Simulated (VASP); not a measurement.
**SnSb (Stistaite) under changes of volume**

One of the cells (29.278 Å³/atom); the others are scaled copies at fixed shape and fractional positions:

```
Sb Sn
1.0
     2.16768    1.25151    3.59742
    -2.16768    1.25151    3.59742
     0.00000   -2.50302    3.59742
Sb Sn
1 1
Direct
  0.50000 0.50000 0.50000
  0.00000 0.00000 0.00000
```

```yaml
Program: VASP 6.6.1
Functional: PBE
Potentials_or_basis: VASP PAW PBE potentials, release 64 (Sb, Sn_d)
Cutoff: 520 eV
k_mesh: 8 × 8 × 8
Occupations: fermi-dirac, width 0.05 eV
Spin: no spin polarisation
```

```tsv
volume (Å³/atom)	energy over the lowest point (meV/atom)	pressure (GPa)
26.982	?	?
27.556	26.31	4.4
28.130	13.09	3.0
29.278	0.47	0.6
29.852	0.00	-0.3
30.426	2.85	-1.2
```

Task: What does the run at 26.982 Å³/atom give?

Result: Energy over the lowest point 44.94 meV/atom; pressure 6.0 GPa.

Worked out: A Birch-Murnaghan fit of order 3 (a polynomial in V^(-2/3)) to the other rows has its minimum at 29.64 Å³/atom with B0 = V·E''(V) = 50 GPa and B' = 5.4 at fixed shape and positions, which overstates the stiffness. It gives 44.95 meV/atom at 26.982 Å³/atom, against the run's 44.94, and -dE/dV = 6.0 GPa, against 6.0.

Energies are extrapolated to zero smearing.

Time and hardware: 6 timed runs behind this (PBE equation of state; inputs of 2 atoms) needed 31 to 50 s of wall time each (median 41 s), on one MPI rank of AMD EPYC 9R45 (Zen 5). Launch command: `mpirun -np 1 vasp_std > vasp.out`. The hosts were shared with other jobs.
